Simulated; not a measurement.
# Zr: pressure and energy less free atoms against volume per atom

Results calculated with an electronic-structure code, not measured. Periodic Kohn-Sham DFT of a crystal at fixed atoms; pressure and stress are positive in compression; the energy is the free energy less that of spherical unpolarised free atoms; site moments are those in the method's own spheres, positive along +z.

Cell of the first row (space group Im-3m, No. 229):
```
Zr
1.0
     -1.7793     1.7793     1.7793
      1.7793    -1.7793     1.7793
      1.7793     1.7793    -1.7793
Zr
1
Direct
  0.00000 0.00000 0.00000
```

Settings of every row: method all-electron LAPW; functional PBE; relativity scalar; k mesh 16x16x16; filling fermi-dirac; smearing width 0.03 eV; basis error target 0.5 meV/atom; nucleus gaussian.

Atom start moment: 0 on all atoms.

```
row  volume per atom (Å³)  pressure (GPa)  energy less free atoms (eV/atom)
  1                22.533           1.193                           -7.2176
  2                23.126               ?                                 ?
  3                23.719          -3.126                           -7.2098
  4                24.312          -4.967                           -7.1948
  5                24.905           -6.63                           -7.1733
```

Question: what pressure and energy less free atoms should row 2 give?

Worked fit of pressure. Take u = (V_r/V)^(2/3) − 1 with V_r = 24.016 Å³ an atom, which is twice the finite (Eulerian) strain; such expansions in the strain, on which the Birch-Murnaghan equation of state is built, carry the rest volume and the bulk modulus. The shown rows have u = 0.04341, 0.00833, -0.00813, -0.02394. Least squares give pressure = −4.0725 + 111.956 × u + 215.08 × u² GPa; a straight line predicts inner rows, each left out in turn, worse (root mean square 0.15 against 0.003 GPa). The rows lie off it by 0.000, -0.001, 0.001, -0.001. The pressure vanishes at u = 0.0341, or V = 22.84 Å³ an atom, and there the bulk modulus at fixed shape and fractions is B = −V dP/dV = (2/3)(1 + u) dP/du = 87.3 GPa. The withheld row has u = 0.02549, so the fit gives −4.0725 + 111.956 × (0.02549) + 215.08 × (0.02549)² = -1.079 GPa.

The calculation gave -1.085 GPa. The fit lies 0.006 GPa (0.077 % of the column's range) above it; its largest miss of a shown row is 0.001 GPa.

Worked fit of energy less free atoms. Take u = (V_r/V)^(2/3) − 1 with V_r = 24.016 Å³ an atom, which is twice the finite (Eulerian) strain; such expansions in the strain, on which the Birch-Murnaghan equation of state is built, carry the rest volume and the bulk modulus. The shown rows have u = 0.04341, 0.00833, -0.00813, -0.02394. Least squares give energy less free atoms = −7.20312 − 0.9206 × u + 13.524 × u² eV/atom; a straight line predicts inner rows, each left out in turn, worse (root mean square 0.0093 against 0.00013 eV/atom). The rows lie off it by 0.0000, 0.0001, -0.0001, 0.0000. Its lowest point lies at u = 0.0340, or V = 22.84 Å³ an atom, and the curvature there gives the bulk modulus at fixed shape and fractions, B = (4/9)(1 + u)² E″(u)/V = 90.2 GPa. The withheld row has u = 0.02549, so the fit gives −7.20312 − 0.9206 × (0.02549) + 13.524 × (0.02549)² = -7.2178 eV/atom.

The calculation gave -7.2177 eV/atom. The fit lies 0.0001 eV/atom (0.23 % of the column's range) below it, one unit of the last digit.

Cost: 5 timed runs behind this took 11 to 14 s of wall time each (median 11 s), on one thread (processor not recorded). The program was a development build.
